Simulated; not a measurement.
EuZn2Sb2:

```xyz
5
Lattice="4.5109 0.0000 0.0000 -2.2554 3.9065 0.0000 0.0000 0.0000 7.5225" Properties=species:S:1:pos:R:3 pbc="T T T"
Eu    0.0000    0.0000    0.0000
Sb    0.0000    2.6043    2.0117
Sb    2.2554    1.3022    5.5108
Zn    0.0000    2.6043    4.8031
Zn    2.2554    1.3022    2.7194
```

The cell is a database's computed one.

- Program: an electronic-structure code
- Task: relaxation of cell and atoms
- Functional: LDA
- Potentials or basis: built-in PAW
- Cutoff: 420 eV (not typed: the program's choice for these potentials)
- k mesh: 7 × 7 × 4
- Occupations: fermi-dirac, width 0.05 eV
- Spin: collinear spin, ferromagnetic start
- Starting moments: [7.0, 0.0, 0.0, 0.0, 0.0] μB

At the start: volume 26.51 Å³/atom.

Task: How do energy, volume and symmetry change on relaxing?

Result: It ends after 6 steps and the volume is 24.24 Å³/atom (-8.6 %); space group P-3m1 (No. 164, to 0.05 Å); moment 6.92 μB per cell.

The path:
```csv
step,energy change (eV),largest force (eV/Å),volume (Å³)
1,0.0000,0.0230,132.56
2,-0.1391,0.1589,118.27
3,-0.1654,0.0599,121.89
4,-0.1687,0.0332,121.43
5,-0.1694,0.0055,121.20
6,-0.1656,0.0058,121.20
```

Final structure:
```
Eu Sb Zn
1.0
     4.43284    0.00000    0.00000
    -2.21642    3.83895    0.00000
     0.00000    0.00000    7.12187
Eu Sb Zn
1 2 2
Cartesian
  0.0000 0.0000 0.0000
  0.0000 2.5593 1.8685
  2.2164 1.2797 5.2533
  0.0000 2.5593 4.5931
  2.2164 1.2797 2.5287
```

Caveat: the plane-wave basis is chosen anew once the cell has moved, so the energies of steps on either side of that aren't comparable; a cell with one magnetic atom can't hold antiferromagnetic order, which such compounds often take; without U or exact exchange the f levels are misplaced, which can close gaps and shift moments and volumes; the PAW data sets come from PBE, with cores solved anew for the run's functional, which leaves a small shift of forces and pressure.

Timing: the LDA cell relaxation behind this (5 atoms in its input) took 56 s on 2 threads of Intel Xeon Platinum 8488C (Sapphire Rapids), with a peak memory of 0.66 GiB. The command was `dft run input.yaml --threads 2 --pin off --max-ram 5632MiB --backend cpu --events-out ev --progress --plain --runs-dir out`. The host was shared, so the time is rough. The program was a development build.
